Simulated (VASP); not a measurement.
# HgS: A learned difference between two levels of theory, by structures for the difference

HgS, F-43m (no. 216), 16 atoms in the cell. PBE, delta-learned machine-learned force field; PAW potentials Hg, S (PBE set).

| Structures for the difference | Force error with the learned difference (meV/Å) | Force error of the base level alone (meV/Å) | Time for a frame with the difference (s) | Time for a frame at the target level (s) | Time (s) |
|---|---|---|---|---|---|
| 8 | 6.4 | 44.1 | 20.9 | 63.6 | 1517 |
| 30 | 3.0 | 44.1 | 21.2 | 62.5 | 3227 |

## Input of the first row

INCAR.step1:
```
PREC = Normal
ENCUT = 340
EDIFF = 1E-6
ISMEAR = 0
SIGMA = 0.05
ALGO = Normal
LREAL = Auto
LASPH = True
NELM = 80
NELMIN = 4
LWAVE = False
LCHARG = False
GGA = PE
KPAR = 4
NCORE = 2
IBRION = 11
ISIF = 2
NSW = 8
ISYM = 0
```

INCAR.step2, as INCAR.step1 but for:
```
- GGA = PE
+ METAGGA = R2SCAN
+ LMIXTAU = True
```

INCAR.step3:
```
ML_LMLFF = True
ML_MODE = select
ML_ICRITERIA = 0
ML_CTIFOR = 0.002
LWAVE = False
LCHARG = False
```

INCAR.step4:
```
ML_LMLFF = True
ML_MODE = refit
LWAVE = False
LCHARG = False
```

INCAR.step7:
```
PREC = Normal
ENCUT = 340
EDIFF = 1E-6
ISMEAR = 0
SIGMA = 0.05
ALGO = Normal
LREAL = Auto
LASPH = True
NELM = 80
NELMIN = 4
LWAVE = False
LCHARG = False
GGA = PE
KPAR = 4
NCORE = 2
IBRION = 11
ISIF = 2
NSW = 8
ISYM = 0
ML_LMLFF = True
ML_MODE = delta
ML_OUTPUT_MODE = 1
```

KPOINTS.step1:
```
k-points
0
Monkhorst-Pack
  2 2 2
```

KPOINTS.step3:
```
k-points
0
Gamma
  1 1 1
```

POSCAR.fr.step1:
```
  0.006191440244    0.985677643814    0.021117937772
  0.986698745975    0.042748973391    0.483334575423
  0.004032678778    0.502375814639    0.986059919114
  0.037046682701    0.465085563943    0.515041816704
  0.534258633949    0.973781275157    0.025213360014
  0.518504740508    0.967689842580    0.495468498934
  0.477937783827    0.518766426788    0.968363218521
  0.484858876147    0.500210931432    0.494517334177
  0.416173403813    0.340885203203    0.339683619971
  0.374023263461    0.358230930750    0.862349576941
  0.351200777074    0.866794524132    0.398006124774
  0.388876894609    0.867254557872    0.892794232481
  0.872331884251    0.404290066892    0.371585156840
  0.851066632432    0.345987014662    0.905147545152
  0.890827488644    0.859585458047    0.383275330790
  0.894684897008    0.880499368958    0.870300958448

  0.983906069033    0.045277400219    0.002057934887
  0.914009888024    0.079031590270    0.533414092232
  0.017175801054    0.516773945010    0.996895286107
  0.021261303813    0.467570462986    0.554887481960
  0.458253936969    0.019166612597    0.054898352955
  0.563209008085    0.964602389214    0.461210025286
  0.446642708065    0.616714790602    0.983201325573
  0.466349431819    0.532567099286    0.517142940647
  0.379503674006    0.414547305953    0.346660459333
  0.391247138736    0.399384688690    0.891948223128
  0.318173837530    0.915864182064    0.435687291236
  0.347929160832    0.979476798988    0.838991412068
  0.841396256959    0.452407826009    0.376891148583
  0.837831597616    0.421416801681    0.909755776812
  0.917117889534    0.884639854187    0.384694992394
  0.853617211301    0.903122027063    0.910728559789

  0.925591434910    0.076590957863    0.023278381942
  0.935778226038    0.047445922096    0.554064494486
  0.999377042649    0.489482333482    0.002251379505
  0.073516921892    0.461190229521    0.505911689920
  0.468483866455    0.015618414526    0.042948353462
  0.575165660382    0.916184683837    0.498369150393
  0.418467470391    0.580521860893    0.024064471939
  0.503379750931    0.507889297078    0.505937026876
  0.447859413945    0.325978452201    0.364435730171
  0.379307391410    0.387202666929    0.867990492579
  0.327739730234    0.880928634485    0.422618746379
  0.339237820028    0.934480155061    0.856415990711
  0.872181897617    0.407068368426    0.375350077282
  0.818233960199    0.432106315016    0.858186561600
  0.927006552837    0.853747441468    0.374182210700
  0.837705997879    0.877867268473    0.929104192013

  0.987020815015    0.072746377989    0.933596570504
  0.985471244415    0.041325938996    0.532590595984
  0.960417164651    0.472714261925    0.060117062787
  0.998880115575    0.491449835691    0.567277349044
  0.484968130179    0.096793870306    0.990268650017
  0.579357272887    0.979636007314    0.441828306401
  0.372811401729    0.662493466887    0.027921504442
  0.466225296370    0.518179672410    0.512834418797
  0.384099994801    0.415222337579    0.350056496545
  0.313414723995    0.456103809608    0.886747754640
  0.393018702325    0.897527272730    0.337484879572
  0.364763744760    0.011451993156    0.791448406739
  0.847658003009    0.401866234125    0.406897997994
  0.797706653578    0.430813950425    0.906858162605
  0.941350646060    0.907766746304    0.328020101496
  0.844734408301    0.888768643481    0.907332034125

  0.849167951481    0.100214688592    0.081638993672
  0.860882136124    0.076284843192    0.572772333059
  0.967884087075    0.541700958905    0.121517626007
  0.975959162037    0.498798954285    0.605080626858
  0.447234578628    0.088674562953    0.020727542189
  0.372498985456    0.030162672854    0.633314366899
  0.437351689045    0.624364406131    0.032701411853
  0.368871194111    0.636241714529    0.545196805090
  0.345442793279    0.455085121085    0.396955707459
  0.324304669205    0.461630788831    0.919350502327
  0.273097113338    0.016246024982    0.397350723903
  0.255242279578    0.982501270700    0.979734729498
  0.782751430455    0.432631445007    0.475271376781
  0.814534469115    0.470451514089    0.951348148702
  0.781246121947    0.926138649020    0.451628718193
  0.810581181689    0.916669788622    0.941973250459

  0.892120455804    0.078838826805    0.044922366814
  0.917329305730    0.096921047331    0.484456900136
  0.922289832462    0.640294791813    0.080521242893
  0.909659256292    0.538598424115    0.632194969227
  0.379587019770    0.078580395071    0.102720872725
  0.451248196136    0.980155305241    0.570416142862
  0.408336523910    0.648840841885    0.044163860798
  0.400095831711    0.477525579188    0.588955755679
  0.289691593194    0.394336169452    0.412168719933
  0.315683165770    0.454358327162    0.922289119831
  0.272974266239    0.896314166685    0.469571834936
  0.239807207094    0.023916031825    0.912164857215
  0.784287475589    0.465682785161    0.431212474371
  0.769201648751    0.466971938573    0.974230607633
  0.797054868613    0.906434349029    0.422183015204
  0.758247116635    0.961575122061    0.915074146755

  0.961428441376    0.064689802596    0.104643349513
  0.922290441143    0.101954567308    0.579509109493
  0.956210280039    0.535737404624    0.105179607900
  0.895770698582    0.521710479788    0.646699062662
  0.458369948623    0.004556313306    0.095366914804
  0.506063654018    0.940253831258    0.541404216327
  0.388987828710    0.645862415639    0.046707984166
  0.374348622567    0.458069256246    0.615315584474
  0.272172548595    0.430967295560    0.395274517808
  0.343014783749    0.406628716492    0.928796244138
  0.290780713781    0.902195444456    0.448902989751
  0.300266588462    0.015246603314    0.875910734698
  0.769521842201    0.438648965037    0.459660596918
  0.766903766988    0.455180140243    0.997817089580
  0.848244222817    0.880849628084    0.464646670853
  0.797022333033    0.926583554246    0.970650457463
```

POSCAR.fr.step2:
```
  0.006191440244    0.985677643814    0.021117937772
  0.986698745975    0.042748973391    0.483334575423
  0.004032678778    0.502375814639    0.986059919114
  0.037046682701    0.465085563943    0.515041816704
  0.534258633949    0.973781275157    0.025213360014
  0.518504740508    0.967689842580    0.495468498934
  0.477937783827    0.518766426788    0.968363218521
  0.484858876147    0.500210931432    0.494517334177
  0.416173403813    0.340885203203    0.339683619971
  0.374023263461    0.358230930750    0.862349576941
  0.351200777074    0.866794524132    0.398006124774
  0.388876894609    0.867254557872    0.892794232481
  0.872331884251    0.404290066892    0.371585156840
  0.851066632432    0.345987014662    0.905147545152
  0.890827488644    0.859585458047    0.383275330790
  0.894684897008    0.880499368958    0.870300958448

  0.983906069033    0.045277400219    0.002057934887
  0.914009888024    0.079031590270    0.533414092232
  0.017175801054    0.516773945010    0.996895286107
  0.021261303813    0.467570462986    0.554887481960
  0.458253936969    0.019166612597    0.054898352955
  0.563209008085    0.964602389214    0.461210025286
  0.446642708065    0.616714790602    0.983201325573
  0.466349431819    0.532567099286    0.517142940647
  0.379503674006    0.414547305953    0.346660459333
  0.391247138736    0.399384688690    0.891948223128
  0.318173837530    0.915864182064    0.435687291236
  0.347929160832    0.979476798988    0.838991412068
  0.841396256959    0.452407826009    0.376891148583
  0.837831597616    0.421416801681    0.909755776812
  0.917117889534    0.884639854187    0.384694992394
  0.853617211301    0.903122027063    0.910728559789

  0.925591434910    0.076590957863    0.023278381942
  0.935778226038    0.047445922096    0.554064494486
  0.999377042649    0.489482333482    0.002251379505
  0.073516921892    0.461190229521    0.505911689920
  0.468483866455    0.015618414526    0.042948353462
  0.575165660382    0.916184683837    0.498369150393
  0.418467470391    0.580521860893    0.024064471939
  0.503379750931    0.507889297078    0.505937026876
  0.447859413945    0.325978452201    0.364435730171
  0.379307391410    0.387202666929    0.867990492579
  0.327739730234    0.880928634485    0.422618746379
  0.339237820028    0.934480155061    0.856415990711
  0.872181897617    0.407068368426    0.375350077282
  0.818233960199    0.432106315016    0.858186561600
  0.927006552837    0.853747441468    0.374182210700
  0.837705997879    0.877867268473    0.929104192013

  0.987020815015    0.072746377989    0.933596570504
  0.985471244415    0.041325938996    0.532590595984
  0.960417164651    0.472714261925    0.060117062787
  0.998880115575    0.491449835691    0.567277349044
  0.484968130179    0.096793870306    0.990268650017
  0.579357272887    0.979636007314    0.441828306401
  0.372811401729    0.662493466887    0.027921504442
  0.466225296370    0.518179672410    0.512834418797
  0.384099994801    0.415222337579    0.350056496545
  0.313414723995    0.456103809608    0.886747754640
  0.393018702325    0.897527272730    0.337484879572
  0.364763744760    0.011451993156    0.791448406739
  0.847658003009    0.401866234125    0.406897997994
  0.797706653578    0.430813950425    0.906858162605
  0.941350646060    0.907766746304    0.328020101496
  0.844734408301    0.888768643481    0.907332034125

  0.849167951481    0.100214688592    0.081638993672
  0.860882136124    0.076284843192    0.572772333059
  0.967884087075    0.541700958905    0.121517626007
  0.975959162037    0.498798954285    0.605080626858
  0.447234578628    0.088674562953    0.020727542189
  0.372498985456    0.030162672854    0.633314366899
  0.437351689045    0.624364406131    0.032701411853
  0.368871194111    0.636241714529    0.545196805090
  0.345442793279    0.455085121085    0.396955707459
  0.324304669205    0.461630788831    0.919350502327
  0.273097113338    0.016246024982    0.397350723903
  0.255242279578    0.982501270700    0.979734729498
  0.782751430455    0.432631445007    0.475271376781
  0.814534469115    0.470451514089    0.951348148702
  0.781246121947    0.926138649020    0.451628718193
  0.810581181689    0.916669788622    0.941973250459

  0.892120455804    0.078838826805    0.044922366814
  0.917329305730    0.096921047331    0.484456900136
  0.922289832462    0.640294791813    0.080521242893
  0.909659256292    0.538598424115    0.632194969227
  0.379587019770    0.078580395071    0.102720872725
  0.451248196136    0.980155305241    0.570416142862
  0.408336523910    0.648840841885    0.044163860798
  0.400095831711    0.477525579188    0.588955755679
  0.289691593194    0.394336169452    0.412168719933
  0.315683165770    0.454358327162    0.922289119831
  0.272974266239    0.896314166685    0.469571834936
  0.239807207094    0.023916031825    0.912164857215
  0.784287475589    0.465682785161    0.431212474371
  0.769201648751    0.466971938573    0.974230607633
  0.797054868613    0.906434349029    0.422183015204
  0.758247116635    0.961575122061    0.915074146755

  0.961428441376    0.064689802596    0.104643349513
  0.922290441143    0.101954567308    0.579509109493
  0.956210280039    0.535737404624    0.105179607900
  0.895770698582    0.521710479788    0.646699062662
  0.458369948623    0.004556313306    0.095366914804
  0.506063654018    0.940253831258    0.541404216327
  0.388987828710    0.645862415639    0.046707984166
  0.374348622567    0.458069256246    0.615315584474
  0.272172548595    0.430967295560    0.395274517808
  0.343014783749    0.406628716492    0.928796244138
  0.290780713781    0.902195444456    0.448902989751
  0.300266588462    0.015246603314    0.875910734698
  0.769521842201    0.438648965037    0.459660596918
  0.766903766988    0.455180140243    0.997817089580
  0.848244222817    0.880849628084    0.464646670853
  0.797022333033    0.926583554246    0.970650457463
```

6 further input files aren't shown.

Commands (each step's output is kept before the next begins):
```
cat potpaw_PBE.64/Hg/POTCAR potpaw_PBE.64/S/POTCAR > POTCAR
# POSCAR.fr: 7 further structures after the one in POSCAR, taken evenly from ML_AB
cp INCAR.step1 INCAR
cp KPOINTS.step1 KPOINTS
cp POSCAR.step1 POSCAR
mpirun -np 8 vasp_std < POSCAR.fr > vasp.out
# POSCAR.fr: 7 further structures after the one in POSCAR, taken evenly from ML_AB
cp INCAR.step2 INCAR
mpirun -np 8 vasp_std < POSCAR.fr > vasp.out
# ML_AB written from the two interactive runs: energies, forces and stresses of the target level less those of the base level
cp INCAR.step3 INCAR
cp KPOINTS.step3 KPOINTS
cp POSCAR.step3 POSCAR
mpirun -np 8 vasp_gam > vasp.out
cp ML_ABN ML_AB
cp INCAR.step4 INCAR
mpirun -np 8 vasp_gam > vasp.out
# POSCAR.test: 7 further structures after the one in POSCAR, taken evenly from XDATCAR of a force-field run
cp INCAR.step1 INCAR
cp KPOINTS.step1 KPOINTS
cp POSCAR.step5 POSCAR
mpirun -np 8 vasp_std < POSCAR.test > vasp.out
# POSCAR.test: 7 further structures after the one in POSCAR, taken evenly from XDATCAR of a force-field run
cp INCAR.step2 INCAR
mpirun -np 8 vasp_std < POSCAR.test > vasp.out
cp ML_FFN ML_FF
# POSCAR.test: 7 further structures after the one in POSCAR, taken evenly from XDATCAR of a force-field run
cp INCAR.step7 INCAR
mpirun -np 8 vasp_std < POSCAR.test > vasp.out
```

Changes of the last row against the first:
```
(steps 1 and 2)
- NSW = 8
+ NSW = 30
```

VASP 6.6.1 took 1517 s on 8 cores (Intel Xeon 6975P-C (Granite Rapids)), a shared host.
